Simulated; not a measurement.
The system is ReSe2.

```
Re Se
1.0
     6.60650    0.00000    0.00000
    -3.25054    5.88107    0.00000
    -1.73319   -1.20207    6.38798
Re Se
4 8
Direct
  0.25260 0.69730 0.50570
  0.74740 0.30270 0.49430
  0.69620 0.69800 0.50630
  0.30380 0.30200 0.49370
  0.01070 0.87790 0.29110
  0.98930 0.12210 0.70890
  0.01700 0.63800 0.77800
  0.98300 0.36200 0.22200
  0.51250 0.64000 0.77720
  0.48750 0.36000 0.22280
  0.51070 0.87790 0.29110
  0.48930 0.12210 0.70890
```

Base run:

| Property | Result |
| --- | --- |
| Program | unnamed code |
| Functional | PBEsol |
| Potentials or basis | built-in PAW |
| Cutoff | 420 eV (not typed: the program's choice for these potentials) |
| k mesh | 5 × 5 × 4 |
| Occupations | fermi-dirac, width 0.05 eV |
| Spin | no spin polarisation |

Its results: band gap on the k mesh 0.70 eV, indirect (least direct gap 0.88 eV); pressure 2.4 GPa; largest force 2.553 eV/Å.

After a change of settings the same cell gave: band gap on the k mesh 0.74 eV, indirect (least direct gap 0.89 eV); pressure 14.3 GPa; largest force 3.488 eV/Å. Which change was it?
A. functional from PBEsol to revPBE
B. functional from PBEsol to BLYP
C. functional from PBEsol to RPBE
D. functional from PBEsol to LDA

B.

BLYP binds less tightly than PBEsol, so the same cell stands under more pressure.

Caveats: spin-orbit coupling is left out, which moves the levels of the heavy elements; the PAW data sets come from PBE, with cores solved anew for the run's functional, which leaves a small shift of forces and pressure; forces of over 1 eV/Å show positions far from the minimum, so gaps and moduli don't describe the material at rest.

Runs at the PBE level aren't shown here.

Wall time of the runs with 12 atoms in the input: revPBE band structure, 65 s; PBEsol band structure, 68 s; RPBE band structure, 73 s; BLYP band structure, 86 s; LDA band structure, 1.7 min. They ran on 4 threads of Intel Xeon at 2.5 GHz (Skylake/Cascade Lake). Launch command: `dft run input.yaml --threads 4 --pin off --max-ram 11264MiB --backend cpu --events-out ev --progress --plain --runs-dir out`. The times give a sense of scale, and aren't a controlled comparison. The hosts were shared, and the program was a development build.
